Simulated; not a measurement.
## Equation of state of ZrS

```cif
data_structure
_symmetry_space_group_name_H-M 'Fm-3m'
_symmetry_Int_Tables_number 225
_cell_length_a 5.2500
_cell_length_b 5.2500
_cell_length_c 5.2500
_cell_angle_alpha 90.000
_cell_angle_beta 90.000
_cell_angle_gamma 90.000
_cell_volume 144.70
loop_
_atom_site_label
_atom_site_type_symbol
_atom_site_symmetry_multiplicity
_atom_site_Wyckoff_symbol
_atom_site_fract_x
_atom_site_fract_y
_atom_site_fract_z
_atom_site_occupancy
Zr1 Zr 4 a 0.00000 0.00000 0.00000 1
S1 S 4 b 0.50000 0.00000 0.00000 1
```

The runs use the primitive cell with vectors (0.000, 2.625, 2.625), (2.625, 0.000, 2.625), (2.625, 2.625, 0.000) Å, to which the k mesh refers.

The cell is COD entry 9008781, as deposited and not checked against the literature; nothing was relaxed. It differs from other determinations.

Methods: DFT, PBE, all-electron LAPW, scalar-relativistic; DFT, PBE, PAW with the program's default frozen-core files, scalar-relativistic.

For LAPW: a Γ-centred 9×9×9 k mesh, Fermi–Dirac smearing of 0.03 eV, basis error target 0.5 meV/atom, no spin polarisation. PAW takes a cutoff of 420 eV at this cell. The runs share mesh, smearing and spin set-up. Plane-wave (PAW) pressures include the program's estimate of the Pulay term.

The cell above is scaled evenly, with fractional coordinates and shape held.

```
V/V(cell)  V (Å³/atom)  P, LAPW (GPa)  P, PAW (GPa)
   0.9500       17.183           5.63          5.59
   0.9750       17.636           1.73          1.69
   1.0000       18.088          -1.66         -1.69
   1.0250       18.540          -4.60         -4.64
   1.0500       18.992              ?             ?
```

Fill in the row V/V(cell) = 1.0500.

P, LAPW (GPa) = -7.17, P, PAW (GPa) = -7.20.

What do Birch–Murnaghan fits to the pressures give?

LAPW: V0 = 17.86 Å³/atom, B0 = 134 GPa, B0′ = 4.5; PAW: V0 = 17.85 Å³/atom, B0 = 134 GPa, B0′ = 4.5.

PAW's V0 lies -0.03 % from the all-electron value and its B0 0.0 %. Symmetry fixes shape and coordinates here, so this is the relaxed modulus.

Cost: 10 timed runs behind this (inputs of 2 atoms) took 2.7 to 11 s of wall time each (median 5.9 s), on one thread (processor not recorded). The program was a development build.
